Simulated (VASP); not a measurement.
# AlCu3 (Fm-3m) in VASP: a series of runs

Runs on AlCu3. Level: PBE. Tasks: single point.

Program: VASP 6.6.1. These are calculated values, not measurements. Logs are shortened: lines on timing, memory, paths and dates and some standing lists are left out, and cuts for length are marked.

### 1 Starting point

The structure is cubic, space group Fm-3m (No. 225). The conventional cell has a = 5.776 Å, b = 5.776 Å, c = 5.776 Å, α = 90.00°, β = 90.00°, γ = 90.00°. Cu (site symmetry -43m) has 4 Al at 2.50 Å and 4 Cu at 2.50 Å as nearest neighbours. Around Cu (site symmetry m-3m) lie 8 Cu at 2.50 Å. Al (site symmetry m-3m) is surrounded by 8 Cu at 2.50 Å.

The cell comes from a database or a generator and needn't be the stable form of this composition.

### 2 Single point, PBE

File INCAR:

```
  PREC = Accurate
  ENCUT = 550
  EDIFF = 1E-6
  ISMEAR = 0
  SIGMA = 0.1
  LREAL = F
  LASPH = T
  NELM = 100
  ALGO = Normal
  ISIF = 2
  LWAVE = F
  LCHARG = F
  GGA = PE
  NBANDS = 26
  ADDGRID = F
```

File KPOINTS:

```
Automatic mesh
0
Gamma
  6 6 6
```

File POSCAR:

```
AlCu3
1.0
    0.0000000000      2.8880109880      2.8880109880
    2.8880109880      0.0000000000      2.8880109880
    2.8880109880      2.8880109880      0.0000000000
Cu Al
3 1
Direct
    0.7500000000      0.7500000000      0.7500000000
    0.2500000000      0.2500000000      0.2500000000
    0.5000000000      0.5000000000      0.5000000000
    0.0000000000      0.0000000000      0.0000000000
```

Potentials or basis: VASP PAW PBE potentials, release 64 (Cu, Al).

Started as:

```
$ cat potpaw_PBE.64/Cu/POTCAR potpaw_PBE.64/Al/POTCAR > POTCAR
$ mpirun -np 1 vasp_std > vasp.out
```

OUTCAR:

```text
PREC = Accurate
   ENCUT = 550
   EDIFF = 1E-6
   ISMEAR = 0
   LREAL = F
   LASPH = T
   NELM = 100
   ISIF = 2
   GGA = PE

 Found     16 irreducible k-points:

 Following reciprocal coordinates:
            Coordinates               Weight
  0.000000  0.000000  0.000000      1.000000
  0.166667  0.000000  0.000000      8.000000
  0.333333  0.000000  0.000000      8.000000
  0.500000  0.000000  0.000000      4.000000
  0.166667  0.166667  0.000000      6.000000
  0.333333  0.166667  0.000000     24.000000
   k-points           NKPTS =     16   k-points in BZ     NKDIM =     16   number of bands    NBANDS=     26
   number of dos      NEDOS =    301   number of ions     NIONS =      4
   total plane-waves  NPLWV =  32768
   dimension x,y,z NGX =    32 NGY =   32 NGZ =   32
   dimension x,y,z NGXF=    64 NGYF=   64 NGZF=   64
   ions per type =               3   1
   NGX,Y,Z   is equivalent  to a cutoff of  13.03, 13.03, 13.03 a.u.
   NGXF,Y,Z  is equivalent  to a cutoff of  26.05, 26.05, 26.05 a.u.
 SYSTEM =  unknown system
   PREC   = accura    normal or accurate (medium, high low for compatibility)
   ISTART =      0    job   : 0-new  1-cont  2-samecut
   ICHARG =      2    charge: 1-file 2-atom 10-const
   ISPIN  =      1    spin polarized calculation?
   LNONCOLLINEAR =      F non collinear calculations
   LSORBIT =      F    spin-orbit coupling
   LASPH  =      T    aspherical Exc in radial PAW
   ENCUT  =  550.0 eV  40.42 Ry    6.36 a.u.   7.81  7.81  7.81*2*pi/ulx,y,z
   NELM   =    100;   NELMIN=  2; NELMDL= -5     # of ELM steps
   EDIFF  = 0.1E-05   stopping-criterion for ELM
   LREAL  =      F    real-space projection
   EDIFFG = 0.1E-04   stopping-criterion for IOM
   NSW    =      0    number of steps for IOM
   IBRION =     -1    ionic relax: 0-MD 1-quasi-New 2-CG
   NFREE  =      0    steps in history (QN), initial steepest desc. (CG)
   ISIF   =      2    stress and relaxation
   ISYM   =      2    0-nonsym 1-usesym 2-fastsym
   POTIM  = 0.5000    time-step for ionic-motion
   TEBEG  =    0.0;   TEEND  =   0.0 temperature during run
   PSTRESS=    0.0 pullay stress
   NELECT =      36.0000    total number of electrons
   NUPDOWN=      -1.0000    fix difference up-down
   EMIN   =  10.00;   EMAX   =-10.00  energy-range for DOS
   EFERMI =   0.00;   METHOD = LEGACY
   ISMEAR =     0;   SIGMA  =   0.10  broadening in eV -4-tet -1-fermi 0-gaus
   EFERMI_NEDOS =   21; number of points for ismear=-14 and -15
   IALGO  =     38    algorithm
   IMIX   =      4    mixing-type and parameters
     AMIX     =   0.40;   BMIX     =  1.00
     AMIX_MAG =   1.60;   BMIX_MAG =  1.00
  volume/ion in A,a.u.               =      12.04        81.28
  Fermi-wavevector in a.u.,A,eV,Ry     =   1.485594  2.807366 30.027919  2.206990
  Thomas-Fermi vector in A             =   2.598986
   LORBIT       =      0    0 simple, 1 ext, 2 COOP (PROOUT), +10 PAW based schemes
   GGA     = PE    functional components
   LHFCALC =     F    Hartree Fock is set to
   AEXX    =    0.0000 exact exchange contribution
   IVDW    =     0    specifies the selected vdW correction
   LEPSILON=     F    determine dielectric tensor
   LRPA    =     F    only Hartree local field effects (RPA)
 non-spin polarized calculation
 Gauss-broadening in eV      SIGMA  =   0.10
  energy-cutoff  :      550.00
  volume of cell :       48.18
 maximum number of plane-waves:      1420
   NGX = 15   NGY = 15   NGZ = 15

 number of electron      36.0000008 magnetization

 Free energy of the ion-electron system (eV)
  ---------------------------------------------------
  ext. energy  EPLUGINS =         0.00000000
  ---------------------------------------------------
  free energy    TOTEN  =       -15.54842653 eV

  energy without entropy =      -15.54281321  energy(sigma->0) =      -15.54561987

 E-fermi :   8.7009     XC(G=0): -12.3259

 val. band max:        8.6769897582   @ k =  -0.1667   0.1667   0.0000
 cond. band min:       8.7732889626   @ k =  -0.1667   0.1667   0.0000
 fundamental gap:      0.0962992044
 Fermi energy:         8.7008964837

 k-point     1 :       0.0000    0.0000    0.0000
  band No.  band energies     occupation
      1      -1.9204      2.00000
      2       3.9689      2.00000
      3       3.9689      2.00000
      4       4.0550      2.00000
      5       4.0550      2.00000
      6       4.0550      2.00000
[... 18 lines left out ...]
     25      15.5497      0.00000
     26      15.5497      0.00000

 k-point     2 :       0.1667    0.0000    0.0000
  band No.  band energies     occupation
      1      -1.5369      2.00000
      2       3.9001      2.00000
      3       3.9308      2.00000
      4       3.9308      2.00000
      5       4.2531      2.00000
      6       4.2531      2.00000
[... 18 lines left out ...]
     25      15.1106      0.00000
     26      15.8332      0.00000

 k-point     3 :       0.3333    0.0000    0.0000
  band No.  band energies     occupation
      1      -0.4249      2.00000
      2       3.1105      2.00000
      3       4.0179      2.00000
      4       4.0179      2.00000
      5       4.5110      2.00000
      6       4.5110      2.00000
[... 18 lines left out ...]
     25      17.0055      0.00000
     26      18.0762      0.00000

 k-point     4 :       0.5000    0.0000    0.0000
  band No.  band energies     occupation
      1       1.0634      2.00000
      2       1.5317      2.00000
      3       4.1031      2.00000
      4       4.1031      2.00000
      5       4.5546      2.00000
      6       4.5990      2.00000
[... 18 lines left out ...]
     25      19.1101      0.00000
     26      21.0950      0.00000

 k-point     5 :       0.1667    0.1667    0.0000
  band No.  band energies     occupation
      1      -1.4102      2.00000
      2       3.6166      2.00000
      3       4.1120      2.00000
      4       4.1970      2.00000
      5       4.2026      2.00000
      6       4.2026      2.00000
[... 18 lines left out ...]
     25      17.1612      0.00000
     26      17.1613      0.00000

 k-point     6 :       0.3333    0.1667    0.0000
  band No.  band energies     occupation
      1      -0.5451      2.00000
      2       3.3134      2.00000
      3       4.0463      2.00000
      4       4.2084      2.00000
      5       4.3449      2.00000
      6       4.4280      2.00000
[... 18 lines left out ...]
     25      18.3061      0.00000
     26      18.8716      0.00000

 [... further k-points ...]
[... 5 lines left out ...]
  --------------------------------------------------------------------------------------
  -------------------------------------------------------------------------------------
  Total        1.9716766      1.9716766      1.9716766     -0.0000000     -0.0000000     -0.0000000
  in kB       65.5721993     65.5721993     65.5721993     -0.0000000     -0.0000000     -0.0000000
  external PRESSURE =      65.5721993 kB  Pullay stress =       0.0000000 kB

 VOLUME and BASIS-vectors are now :
 -----------------------------------------------------------------------------
  energy-cutoff  :      550.00
  volume of cell :       48.18
      direct lattice vectors                 reciprocal lattice vectors
     0.000000000  2.888010988  2.888010988    -0.173129535  0.173129535  0.173129535
     2.888010988  0.000000000  2.888010988     0.173129535 -0.173129535  0.173129535
     2.888010988  2.888010988  0.000000000     0.173129535  0.173129535 -0.173129535

 POSITION                                       TOTAL-FORCE (eV/Angst)
 -----------------------------------------------------------------------------------
      4.33202      4.33202      4.33202        -0.000000     -0.000000     -0.000000
      1.44401      1.44401      1.44401         0.000000      0.000000      0.000000
      2.88801      2.88801      2.88801         0.000000      0.000000     -0.000000
      0.00000      0.00000      0.00000         0.000000      0.000000     -0.000000
 -----------------------------------------------------------------------------------
    total drift:                               -0.000000     -0.000000      0.000000

  FREE ENERGIE OF THE ION-ELECTRON SYSTEM (eV)
  ---------------------------------------------------
  free  energy   TOTEN  =       -15.5484265251 eV

  energy  without entropy=      -15.5428132085  energy(sigma->0) =      -15.54561987
```

It took 19 s on 1 thread of Intel Xeon Platinum 8259CL at 2.50GHz (Skylake/Cascade Lake), shared host; peak memory 0.18 GiB.

These settings aren't checked as converged: the numbers below hold their error.

What came out:

| Item | Value |
| --- | --- |
| Free energy | -15.5484 eV |
| Pressure | 6.6 GPa |
| Band gap on the k mesh | none (metal or under the smearing width) |

### 3 Single point, PBE

INCAR is that of step 2.

KPOINTS is that of step 2.

File POSCAR:

```
AlCu3
1.0
    0.0000000000      2.8880109880      2.8880109880
    2.8880109880      0.0000000000      2.8880109880
    2.8880109880      2.8880109880      0.0000000000
Cu Al
3 1
Direct
    0.7356810000      0.7300070000      0.7614400000
    0.2731870000      0.2520390000      0.2306780000
    0.5098200000      0.5036970000      0.4975940000
   -0.0032560000      0.0106290000     -0.0174080000
```

Potentials or basis: VASP PAW PBE potentials, release 64 (Cu, Al).

Started as:

```
$ cat potpaw_PBE.64/Cu/POTCAR potpaw_PBE.64/Al/POTCAR > POTCAR
$ mpirun -np 1 vasp_std > vasp.out
```

Wall time 1.7 min (1 thread of Intel Xeon Platinum 8259CL at 2.50GHz (Skylake/Cascade Lake), shared host); peak memory 0.26 GiB.

The run converged, but some of its settings lie outside the range that counts as converged, so its numbers aren't taken as properties of the crystal.

Results:

```
Free energy            : -15.4543 eV
Pressure               : 7.6 GPa
Largest force          : 0.946 eV/Å
Band gap on the k mesh : none (metal or under the smearing width)
```

### 4 Single point, PBE

Edit INCAR of step 3 so:

```diff
@@ -1,3 +1,3 @@
   PREC = Accurate
-  ENCUT = 550
+  ENCUT = 450
   EDIFF = 1E-6
```

File KPOINTS:

```
Automatic mesh
0
Gamma
  7 7 7
```

File POSCAR:

```
AlCu3
1.0
    0.0000000000      2.8880109880      2.8880109880
    2.8880109880      0.0000000000      2.8880109880
    2.8880109880      2.8880109880      0.0000000000
Cu Al
3 1
Direct
    0.7500000000      0.7500000000      0.7500000000
    0.2500000000      0.2500000000      0.2500000000
    0.5000000000      0.5000000000      0.5000000000
    0.0000000000      0.0000000000      0.0000000000
```

Started as:

```
$ cat potpaw_PBE.64/Cu/POTCAR potpaw_PBE.64/Al/POTCAR > POTCAR
$ mpirun -np 1 vasp_std > vasp.out
```

It took 21 s on 1 thread of Intel Xeon Platinum 8259CL at 2.50GHz (Skylake/Cascade Lake), shared host; peak memory 0.16 GiB.

These settings aren't checked as converged: the numbers below hold their error.

Results:

| Quantity | Value |
| --- | --- |
| Free energy | -15.5845 eV |
| Pressure | 5.7 GPa |
| Band gap on the k mesh | none (metal or under the smearing width) |

### 5 Single point, PBE

INCAR is that of step 4.

KPOINTS is that of step 4.

File POSCAR:

```
AlCu3
1.0
    0.0000000000      2.8880109880      2.8880109880
    2.8880109880      0.0000000000      2.8880109880
    2.8880109880      2.8880109880      0.0000000000
Cu Al
3 1
Direct
    0.7356810000      0.7300070000      0.7614400000
    0.2731870000      0.2520390000      0.2306780000
    0.5098200000      0.5036970000      0.4975940000
   -0.0032560000      0.0106290000     -0.0174080000
```

Started as:

```
$ cat potpaw_PBE.64/Cu/POTCAR potpaw_PBE.64/Al/POTCAR > POTCAR
$ mpirun -np 1 vasp_std > vasp.out
```

Wall time 2.5 min (1 thread of Intel Xeon Platinum 8259CL at 2.50GHz (Skylake/Cascade Lake), shared host); peak memory 0.26 GiB.

These settings aren't checked as converged: the numbers below hold their error.

Results:

| Item | Value |
| --- | --- |
| Free energy | -15.4902 eV |
| Pressure | 6.6 GPa |
| Largest force | 0.954 eV/Å |
| Band gap on the k mesh | none (metal or under the smearing width) |

### 6 Single point, PBE

Edit INCAR of step 5 so:

```diff
@@ -4,3 +4,3 @@
   ISMEAR = 0
-  SIGMA = 0.1
+  SIGMA = 0.4
   LREAL = F
```

KPOINTS is that of step 5.

File POSCAR:

```
AlCu3
1.0
    0.0000000000      2.8880109880      2.8880109880
    2.8880109880      0.0000000000      2.8880109880
    2.8880109880      2.8880109880      0.0000000000
Cu Al
3 1
Direct
    0.7500000000      0.7500000000      0.7500000000
    0.2500000000      0.2500000000      0.2500000000
    0.5000000000      0.5000000000      0.5000000000
    0.0000000000      0.0000000000      0.0000000000
```

Potentials or basis: VASP PAW PBE potentials, release 64 (Cu, Al).

Started as:

```
$ cat potpaw_PBE.64/Cu/POTCAR potpaw_PBE.64/Al/POTCAR > POTCAR
$ mpirun -np 1 vasp_std > vasp.out
```

Wall time 22 s (1 thread of Intel Xeon Platinum 8259CL at 2.50GHz (Skylake/Cascade Lake), shared host); peak memory 0.16 GiB.

These settings aren't checked as converged: the numbers below hold their error.

What came out:

```yaml
Free_energy: -15.6091 eV
Pressure: 6.0 GPa
Band_gap_on_the_k_mesh: none (metal or under the smearing width)
```
